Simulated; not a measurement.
**Relaxing YS**

All numbers below come from DFT PBE, scalar-relativistic, plane waves, PAW. (420 eV cutoff, 14×14×14 k-mesh, Gaussian smearing of 0.10 eV, no spin polarisation)

What was changed: relaxed at 12 GPa.

A cell with an odd number of electrons and no spin polarisation is a metal by construction and may be lower with spin.

Other phases may be more stable at this pressure.

Input:

```yaml
crystal:
  lattice:
    - [0.0, 2.6691370862, 2.6691370862]
    - [2.6691370862, 0.0, 2.6691370862]
    - [2.6691370862, 2.6691370862, 0.0]
  atoms:
    - { symbol: "Y", position: [0.5, 0.5, 0.5] }
    - { symbol: S, position: [0.0, 0.0, 0.0] }
basis:
  ecutwfc: 420
kpoints:
  mp_grid: { grid: [14, 14, 14] }
hamiltonian:
  xc: pbe
scf:
  occupations: { method: gaussian, width: 0.1 }
output:
  forces: true
  stress: true
  eigenvalues: true
relax:
  adjacent_minimum: "off"
  f_tol: 0.008
  max_steps: 50
  cell: { stress_tol: 0.08, p_target: 12.0 }
```

F is the free energy. Steps run on the plane waves of an earlier cell, but the last one, and at times one on the way, on a freshly chosen basis, so a repeated geometry can differ a little in energy. The relaxation lowers the enthalpy F + PV at the target pressure, so F itself can rise.

Steps:

```json
{"step": "1", "F − F(1) (eV)": "0.0000", "largest force component (eV/Å)": "0.000", "V (Å³/atom)": "19.016", "P (GPa)": "12.48"}
{"step": "2", "F − F(1) (eV)": "-0.0201", "largest force component (eV/Å)": "0.000", "V (Å³/atom)": "19.150", "P (GPa)": "11.47"}
{"step": "3", "F − F(1) (eV)": "-0.0097", "largest force component (eV/Å)": "0.000", "V (Å³/atom)": "19.079", "P (GPa)": "12.00"}
{"step": "4", "F − F(1) (eV)": "-0.0097", "largest force component (eV/Å)": "0.000", "V (Å³/atom)": "19.079", "P (GPa)": "12.00"}
```

Relaxed structure:

```xyz
2
Lattice="0.0000 2.6721 2.6721 2.6721 0.0000 2.6721 2.6721 2.6721 0.0000" Properties=species:S:1:pos:R:3 pbc="T T T"
Y     2.6721    2.6721    2.6721
S     0.0000    0.0000    0.0000
```

It takes space group Fm-3m (No. 225, cubic). The conventional cell has a = 5.344 Å, b = 5.344 Å, c = 5.344 Å, α = 90.00°, β = 90.00°, γ = 90.00°. Y (site symmetry m-3m) is surrounded by 6 S at 2.67 Å. Around S (site symmetry m-3m) lie 6 Y at 2.67 Å.

The run converged. The run took about 7 core-seconds.